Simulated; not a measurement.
## Zn4Si2H2O9 with H2O: what it costs to drive out H2O

Theory: DFT PBE+D3(BJ), scalar-relativistic, plane waves, PAW.

Settings: cutoff 420 eV, Γ-centred mesh 4×4×4 on the computed 20-atom cell, Gaussian smearing of 0.02 eV; no spin polarisation for the host; each changed cell takes a mesh and smearing chosen by its own gap and starts from the host's moments or customary ones, or runs without spin. Cells and atoms are relaxed to the nearest stationary point that keeps the symmetry of their start (forces under 0.02 to 0.04 eV/Å, stress under 0.1 to 0.2 GPa); energies are at zero smearing, without zero-point or thermal terms.

Relaxed crystal, with 1 H2O in the cell:

```
Zn Si H O
1.0
    -4.22723    5.39947    2.55627
     4.22723   -5.39947    2.55627
     4.22723    5.39947   -2.55627
Zn Si H O
4 2 4 10
Cartesian
  1.7259 1.7408 0.0141
  2.5014 3.6586 2.5704
  6.7286 1.7408 0.0141
  -2.5014 3.6586 2.5704
  0.0000 1.5756 2.6062
  4.2272 3.8239 0.0499
  3.2117 0.0000 0.9116
  5.2428 0.0000 0.9116
  -0.7526 5.3995 0.7755
  0.7526 5.3995 0.7755
  1.3596 2.2177 3.2536
  2.8676 3.1818 0.6973
  -1.3596 2.2177 3.2536
  5.5868 3.1818 0.6973
  0.0000 1.7680 0.9866
  4.2272 3.6315 -1.5697
  2.6078 0.0000 0.1440
  5.8466 0.0000 0.1440
  0.0000 0.0000 3.0682
  0.0000 5.3995 0.1481
```

Cases: (1) atoms 9, 10, 20 removed.

The table gives the cost to move each H2O into the gas, before and after the rest relaxes.

```json
{"case": "1", "H2O removed": "1", "left": "Zn4Si2H2O9", "frozen (eV each)": "1.02", "relaxed (eV each)": "0.97", "relaxed (kJ/mol)": "93", "ΔV (%)": "+0.5", "space group": "Imm2", "gap (eV)": "3.09"}
```

The emptied cells are the nearest stationary points found and need not be the stable phases of those compositions.

Cost: 2 runs of about 7 core-minutes in all, on Arm Neoverse V2 (shared hosts).